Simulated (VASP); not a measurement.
Cu3Pd:

```xyz
4
Lattice="3.6900 0.0000 0.0000 0.0000 3.6900 0.0000 0.0000 0.0000 3.6900" Properties=species:S:1:pos:R:3 pbc="T T T"
Cu    0.0000    1.8450    1.8450
Cu    1.8450    0.0000    1.8450
Cu    1.8450    1.8450    0.0000
Pd    0.0000    0.0000    0.0000
```

```yaml
Program: VASP 6.6.1
Task: relaxation of cell and atoms
Functional: LDA
Potentials_or_basis: VASP PAW LDA potentials, release 64 (Cu, Pd)
Cutoff: 600 eV
k_mesh: 10 × 10 × 10
Occupations: methfessel-paxton, width 0.1 eV
Spin: no spin polarisation
```

At the start: pressure -10.1 GPa; volume 12.56 Å³/atom.

**Question.** Where does the relaxation end?

**Answer.** Over 3 steps the energy falls by 25.1 meV/atom and the volume is 11.82 Å³/atom (-5.9 %); space group Pm-3m (No. 221, to 0.05 Å).

Step by step:
```
step  energy change (eV)  largest force (eV/Å)  pressure (GPa)  volume (Å³)
   1              0.0000                0.0000          -10.08        50.24
   2             -0.0049                0.0000           12.66        44.71
   3             -0.1004                0.0000           -0.10        47.29
```

Final structure:
```xyz
4
Lattice="3.6164 0.0000 0.0000 0.0000 3.6164 0.0000 0.0000 0.0000 3.6164" Properties=species:S:1:pos:R:3 pbc="T T T"
Cu    0.0000    1.8082    1.8082
Cu    1.8082    0.0000    1.8082
Cu    1.8082    1.8082    0.0000
Pd    0.0000    0.0000    0.0000
```

Time and hardware: the LDA cell relaxation behind this (4 atoms in its input) needed 2.2 min (wall time) on one MPI rank of Intel Xeon 6975P-C (Granite Rapids). Launch command: `mpirun -np 1 vasp_std > vasp.out`. The host was shared with other jobs.
